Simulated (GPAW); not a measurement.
Sn2Pt, 3 atoms in the cell. It takes space group Fm-3m (No. 225, cubic). Conventional cell: a = 6.294 Å, b = 6.294 Å, c = 6.294 Å, α = 90.00°, β = 90.00°, γ = 90.00°. Pt (site symmetry m-3m) is surrounded by 8 Sn at 2.73 Å. Around Sn (site symmetry -43m) lie 4 Pt at 2.73 Å. 

* Program: GPAW 26.7.0
* Task: energy-loss spectrum
* Functional: PBE
* Potentials or basis: GPAW PAW data sets (gpaw-data 1.2.1)
* Cutoff: 400 eV
* Basis: pw
* k mesh: 6 × 6 × 6
* Occupations: fermi-dirac, width 0.05 eV
* Spin: no spin polarisation
* Eta: 0.2 eV
* Response ecut: 50 eV
* Maxiter: 150
* Response k mesh: 14 × 14 × 14
* Domega0: 0.05 eV
* Omega2: 10 eV
* Kernel: RPA
* Response bands: 70
* Q points: [[0.1428571429, 0.1428571429, 0.1428571429], [0.2142857143, 0.2142857143, 0.2142857143]]

Potentials or basis: GPAW PAW data sets (gpaw-data 1.2.1), pw.

The run is started by

```bash
$ OMP_NUM_THREADS=1 python run.py
```

Hardware: 1 thread of Arm Neoverse V2, on a shared host.

Q: How long does it take, and how much memory?

A: Run time: 8.9 min on 1 thread of Arm Neoverse V2, on a shared host, peak memory 0.53 GiB. Counts: scf iterations 32, plane waves 1158, bands 36, k points 16.
